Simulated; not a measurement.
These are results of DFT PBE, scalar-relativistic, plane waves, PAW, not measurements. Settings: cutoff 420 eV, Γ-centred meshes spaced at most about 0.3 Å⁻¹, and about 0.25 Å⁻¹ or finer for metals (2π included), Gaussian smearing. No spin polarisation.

These are static total energies at zero pressure.

Task: Which of these relaxed structures of SiP₂ is the lowest in energy?
A. Space group P6_3/mmc (No. 194), hexagonal, a = 3.327 Å, c = 9.642 Å. Si is surrounded by 6 P at 2.44 Å; around P lie 3 Si at 2.44 Å and 3 P at 2.64 Å.
B. Space group P-42_1m (No. 113), tetragonal, a = 4.874 Å, c = 5.486 Å. Si is surrounded by 4 P at 2.28 Å; P is surrounded by 1 P at 2.23 Å and 2 Si at 2.28 Å.

Result: B. The other, A, lies 0.41 eV/atom higher. Counting P atoms around Si (those within 1.25 times the shortest such distance or 1.15 times the sum of covalent radii): B has Si 4; A has Si 6. B holds P–P pairs (shortest 2.23 Å); in A the shortest P–P distance is 2.64 Å, near bonding range too. Both come from invented guesses. The lowest form computed isn't among them: it has space group Pbam (No. 55), 23.8 Å³/atom, is reached from a Materials Project cell and lies 30 meV/atom below the best shown.

Weakly bound directions are ill-defined at this level, which has no dispersion term (P-42_1m), and this can change margins and order among such cells. Cells relaxed within their symmetry can be saddle points. Some candidate types were left out of the draw beforehand, so a known form may be missing.
